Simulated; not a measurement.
A plane-wave DFT run (scalar-relativistic PAW potentials unless the input names others): input and command.

```yaml
crystal:
  lattice:
    - [3.8025897796, 0.0, 0.0]
    - [0.0, 3.8025897796, 0.0]
    - [0.0, 0.0, 3.8025897796]
  atoms:
    - { symbol: "Y", position: [0.5, 0.5, 0.5] }
    - { symbol: Tl, position: [0.0, 0.0, 0.0] }
basis:
  ecutwfc: 500
kpoints:
  mp_grid: { grid: [12, 12, 12] }
hamiltonian:
  xc: r2scan
  hubbard: { sites: [{ species: Tl, l: f, u_eff: 4.0 }] }
scf:
  occupations: { method: gaussian, width: 0.1 }
  max_iter: 50
output:
  forces: true
  eigenvalues: true
  stress: true
```

```bash
dft run input.yaml --threads 1 --pin off --max-ram 2560MiB --backend cpu --events-out ev --progress --plain --runs-dir out
```

Problem. What will the program do with this input?

Solution. The program refuses it, because of a U on a shell that isn't there (hamiltonian.hubbard: not typed → {"sites": [{"species": "Tl", "l": "f", "u_eff": 4.0}]}). Without that key it is accepted.

Abridged log:
```
Error: inconsistent input (hamiltonian.hubbard.sites[].l, hamiltonian.hubbard.sites[].shell): hamiltonian.hubbard: the Tl pseudopotential carries no l=3 pseudo-atomic shell — pick an l its table provides
```

Cost: 1 run of about 0.0052 core-minutes, on Arm Neoverse V1 (shared hosts).